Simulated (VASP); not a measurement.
Set up this calculation in VASP 6.6.1, as the native input.

```yaml
Task: single point
Functional: PBE
Potentials_or_basis: VASP PAW PBE potentials, release 64 (Rh_pv, B, Ce)
Cutoff: 520 eV
k_mesh: 5 × 5 × 7
Occupations: gaussian, width 0.1 eV
Spin: collinear spin, typed start
Starting_moments: "[1.0, 1.0, 1.0, 0.0, 0.0, 1.0] μB"
Hubbard_terms: Ce f U = 3.4 eV
Dipole_correction: no
Further_INCAR_settings: ALGO = Normal; EDIFF = 1e-07; NBANDS = 44
```

The structure of CeB2Rh3 lies in POSCAR:

```
CeB2Rh3
1.0
    5.4700004500      0.0000000000      0.0000000000
   -2.7350002300      4.7371593500      0.0000000000
    0.0000000000      0.0000000000      3.0800000000
Rh B Ce
3 2 1
Direct
    0.0000000000      0.5000000000      0.5000000000
    0.5000000000      0.0000000000      0.5000000000
    0.5000000000      0.5000000000      0.5000000000
    0.3333333300      0.6666666700      0.0000000000
    0.6666666700      0.3333333300      0.0000000000
    0.0000000000      0.0000000000      0.0000000000
```

These files were run (other wordings do the same):

INCAR

```
ALGO = Normal
EDIFF = 1E-7
ENCUT = 520
GGA = PE
ISIF = 2
ISMEAR = 0
ISPIN = 2
LASPH = True
LCHARG = False
LDAU = True
LDAUJ = 0 0 0
LDAUL = -1 -1 3
LDAUPRINT = 1
LDAUTYPE = 2
LDAUU = 0 0 3.4
LMAXMIX = 6
LORBIT = 11
LREAL = False
LWAVE = False
MAGMOM = 1 1 1 0 0 1
NBANDS = 44
NELM = 150
PREC = Accurate
SIGMA = 0.1
```

KPOINTS

```
k-points
0
Gamma
  5 5 7
```

Potentials or basis: VASP PAW PBE potentials, release 64 (Rh_pv, B, Ce).

Command:

```bash
$ cat potpaw_PBE.64/Rh_pv/POTCAR potpaw_PBE.64/B/POTCAR potpaw_PBE.64/Ce/POTCAR > POTCAR
$ mpirun -np 1 vasp_std > vasp.out
```

Results of the run:

- Pressure: 2.6 GPa
- Band gap on the k mesh: none (metal or under the smearing width)
- Net moment: 0.00 μB per cell
- Valence electrons inside the program's atomic spheres: Rh 13.98; B 1.74; Ce 9.66

Caveat: the magnetic or orbital state may not be the lowest; spin-orbit coupling is left out, which moves the levels of the heavy elements.

Wall time 4.6 min on 1 thread of Intel(R) Xeon(R) Platinum 8375C CPU @ 2.90GHz (Ice Lake), on a shared host, peak memory 0.31 GiB.
